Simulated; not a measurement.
The cell comes from COD entry 1523851, which wasn't checked; take it as a given geometry. The listed cell was then made from it by scaling, straining or moving an atom.

An input for LaHg₂: DFT, LDA, all-electron PAW with datasets made for the crystal, scalar-relativistic.

Command: `dft run input.yaml --threads 1 --pin off --max-ram 4096MiB --backend cpu --events-out ev --progress --plain --runs-dir out` The run took 75 s on 1 thread of Intel(R) Xeon(R) Platinum 8488C (Sapphire Rapids) (shared host), peak memory 1.7 GiB.

```yaml
crystal:
  lattice:
    - [4.9579982887, 0.0495799829, 0.0495799829]
    - [-2.4360616197, 4.2689624786, 0.0181475333]
    - [0.0364, 0.0364, 3.64]
  atoms:
    - { symbol: La, position: [0.0, 0.0, 0.0] }
    - { symbol: Hg, position: [0.3333333333, 0.6666666667, 0.5] }
    - { symbol: Hg, position: [0.6666666667, 0.3333333333, 0.5] }
kpoints:
  mp_grid: { grid: [8, 8, 9] }
scf:
  occupations: { method: fermi_dirac, width: 0.08 }
hamiltonian:
  xc: lda
  pseudopotentials: { kind: all_electron, datasets: crystal }
output:
  forces: true
  stress: true
  eigenvalues: true
  efg: { contact_densities: true }
```

The results part of the log:

```
SCF 1 converged in 9 iterations: F = -1298014.302288 eV  dr2 = 4.56e-8
  Residual-converged pass: ⟨swp⟩=4.1  Hψ=21872  notcnv=0  max |occ|·‖R‖ = 6.4e-6 eV (tolerance 6.5e-6 eV)  dr2=4.74e-8  dr2_onsite=1.94e-8  max |Δocc| = 6.1e-9
  greatest PAW one-centre occupation: 0.967 electrons in one spin orbital (limit 2), on the La atom at site 0 (counted from 0), in its partial waves of l = 0
SCF converged after 9 iterations
Free energy (F): -1298014.302288 eV
Harris-Foulkes:  -1298014.302288 eV  (|F-HF|=2.54e-8)
Internal energy: -1298014.249547 eV  (E = F + TS)
E sigma→0 (E₀):  -1298014.275918 eV
Entropy (-TS):   -0.052741 eV (-17.580 meV/atom)
Past the cutoff: the bands carry plane waves up to 1.75 times it, of which those up to 1.5 times it add -0.000345 eV an atom, each by itself; the spheres take 0.000514 eV an atom off the energy for waves past 1.75 times it
By the cutoff:   a pressure is off by up to 0.008 GPa (1.2 times the spheres' own share and the shells' term, over an atom's volume, and 0.004 GPa: a bound that held against runs at twice the plane waves)
Past the cutoffs: a stress includes 0.0004 GPa for waves and charges beyond them, in addition to the slope of what the spheres take
In the spheres:  the bands' charges fall short by 7.5e-6 e at most (sound up to 1e-3)
Fermi energy:    17.908303 eV
--- Per-component energies (eV) ---
  The terms above E_closure are by the made datasets' own strengths, without shells solved beside the bands.
--- Forces (eV/Å), atoms counted from 1 ---
  atom   1  La     0.00000000     0.00000000     0.00000000
  atom   2  Hg    -0.05264840     0.00280091    -0.00526946
  atom   3  Hg     0.05264840    -0.00280091     0.00526946
  max |Σ_I F_I| component: 0.00e0 eV/Å
--- Stress (GPa, compression-positive) ---
       -2.599686      -0.783061      -0.421059
       -0.783061      -2.632774      -0.419766
       -0.421059      -0.419766      -3.514853
  P = ⅓ Tr σ = -2.9158 GPa (-29.158 kbar)
--- PAW observables at the nuclei: V_zz in 10²¹ V/m², potentials from the cell's mean, atoms counted from 1 ---
  atom   1  La V_zz =    +7.069616   η = 0.1532   by run symmetry: allowed
            electrostatic potential = -9875.470478 V   contact ρ = 2237955.532808 e/Å³
  atom   2  Hg V_zz =   +27.732856   η = 0.0648   by run symmetry: allowed
            electrostatic potential = -16788.762583 V   contact ρ = 14066390.333759 e/Å³
  atom   3  Hg V_zz =   +27.732856   η = 0.0648   by run symmetry: allowed
            electrostatic potential = -16788.762583 V   contact ρ = 14066390.333759 e/Å³
--- Band table (eV; the first three rows and the last of 290) ---
  k-point 0: bands = ["-15.1691", "1.1549", "1.1575", "1.6135", "9.2761", "10.1349", "10.2338", "10.3364", "10.4086", "10.4383", "10.6697", "10.7595", "10.7754", "11.1007", "11.1089", "16.8383", "16.9092", "17.4057", "17.7022", "19.3099", "19.3182", "19.4729", "19.5858", "19.6283", "19.6318", "20.1262", "21.6252"]
  k-point 1: bands = ["-15.1583", "1.1703", "1.1730", "1.4780", "9.3717", "10.2292", "10.2897", "10.3189", "10.3635", "10.4073", "10.6336", "10.7351", "10.8409", "11.1009", "11.1131", "17.0237", "17.0974", "17.4965", "17.9716", "19.2807", "19.3057", "19.3534", "19.5886", "19.6333", "19.6394", "20.1160", "21.0304"]
  k-point 2: bands = ["-15.1307", "1.1517", "1.2124", "1.2130", "9.5630", "10.1810", "10.2246", "10.2928", "10.3839", "10.5466", "10.6425", "10.7859", "11.0544", "11.0958", "11.1139", "17.5220", "17.6084", "17.7879", "18.0850", "18.9660", "19.2278", "19.2383", "19.5957", "19.6605", "19.6778", "20.0733", "20.2539"]
  k-point 289: bands = ["-15.0750", "0.6589", "1.2059", "1.2518", "9.6635", "9.8211", "9.8998", "10.1630", "10.1750", "10.8113", "11.0570", "11.2782", "11.3862", "11.5506", "13.0202", "14.7050", "16.2733", "17.1957", "17.7876", "19.3190", "19.4585", "19.5005", "19.5862", "19.6095", "19.6878", "19.8445", "20.9580"]
```
